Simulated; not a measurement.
## Two runs on ScAg

The cell is COD entry 1509537, as deposited and not checked against the literature; nothing was relaxed.

First run: DFT, LDA, PAW with the program's default frozen-core files, scalar-relativistic.

Command: `dft run input.yaml --threads 1 --pin off --max-ram 2048MiB --backend cpu --events-out ev --progress --plain --runs-dir out` The run took 4.4 s on 1 thread of Arm Neoverse V1, with other jobs on the host, peak memory 0.38 GiB.

```yaml
crystal:
  lattice:
    - [3.412, 0.0, 0.0]
    - [0.0, 3.412, 0.0]
    - [0.0, 0.0, 3.412]
  atoms:
    - { symbol: Sc, position: [0.5, 0.5, 0.5] }
    - { symbol: Ag, position: [0.0, 0.0, 0.0] }
kpoints:
  mp_grid: { grid: [10, 10, 10] }
  band_path:
    path:
      - [0.0, 0.0, 0.0]
      - [0.0, 0.5, 0.0]
      - [0.5, 0.5, 0.0]
      - [0.0, 0.0, 0.0]
      - [0.5, 0.5, 0.5]
      - [0.0, 0.5, 0.0]
      - [0.5, 0.5, 0.5]
      - [0.5, 0.5, 0.0]
    npoints: 5
scf:
  occupations: { method: fermi_dirac, width: 0.05 }
hamiltonian:
  xc: lda
  pseudopotentials: { kind: paw }
output:
  forces: true
  stress: true
  eigenvalues: true
  efg: { contact_densities: true }
```

Result: converged; pressure -5.61 GPa; no gap on the k mesh; 6 SCF iterations.

A second input differs as follows:

```diff
@@ -21,5 +21,7 @@
     npoints: 5
 scf:
-  occupations: { method: fermi_dirac, width: 0.05 }
+  occupations: { method: fermi_dirac, width: 0.3 }
+  n_extra_bands: 0
+  max_iter: 75
 hamiltonian:
   xc: lda
```

Task: What is wrong with it, and what does the program do?

Result: The fault is too few bands. The run refused before any iteration. The log ends:
```
Error: inconsistent input (scf.n_extra_bands, scf.occupations.method): n_bands = 15 leaves no empty band above the 15 bands per channel that the deck's 30 electrons occupy, and the occupations search for the Fermi level (a smearing at a finite width, or tetrahedra): a level found among occupied bands alone can fill a metal as an insulator; raise scf.n_extra_bands until at least 16 bands are solved (omitted, it auto-derives to 21) (see scf.n_extra_bands in the input reference)
```
